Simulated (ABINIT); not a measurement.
The system is WN2.

```
W N
1.0
     1.44500    0.83427    5.46667
    -1.44500    0.83427    5.46667
     0.00000   -1.66854    5.46667
W N
1 2
Direct
  0.00000 0.00000 0.00000
  0.82300 0.82300 0.82300
  0.17700 0.17700 0.17700
```

```yaml
Program: ABINIT 10.8.3 (patched build)
Task: single point
Functional: PBE
Potentials_or_basis: JTH PAW PBE v2.0
Cutoff: 707 eV
k_mesh: 11 × 11 × 11
Occupations: fermi-dirac, width 0.05 eV
Spin: no spin polarisation
```

On this cell: pressure -19.2 GPa; largest force 0.316 eV/Å; band gap on the k mesh none (metal or under the smearing width).

The same run follows on a disturbed copy (atoms moved at random, drawn with an rms of 0.05 Å):

```
W N
1.0
     1.44500    0.83427    5.46667
    -1.44500    0.83427    5.46667
     0.00000   -1.66854    5.46667
W N
1 2
Direct
  0.99710 0.00174 0.99246
  0.82420 0.82931 0.81419
  0.16783 0.16825 0.19341
```

Task: What changes?

Result: The energy (extrapolated to zero smearing) moves by -6.5 meV/atom; pressure -19.3 GPa; largest force 0.767 eV/Å; band gap on the k mesh none (metal or under the smearing width).

Forces on the atoms (eV/Å):
```
W   -0.003  0.028 -0.339
N    0.007  0.495 -0.222
N   -0.005 -0.523  0.562
```

Stress tensor (GPa, compression positive):
```
-16.80  -0.38  -0.02
 -0.38 -25.32  -0.43
 -0.02  -0.43 -15.85
```

Caveats: so large a pressure means that the cell lies far from this level's equilibrium, or that cutoff or potentials fall short (some runs).

Run times: of two timed runs behind this (PBE single point; inputs of 3 atoms), the shorter took 8.9 min of wall time and the longer 36 min, on one thread of Arm Neoverse V1. Launch command: `abinit run.abi > log 2>&1`. The hosts were shared with other jobs, which can slow a run.
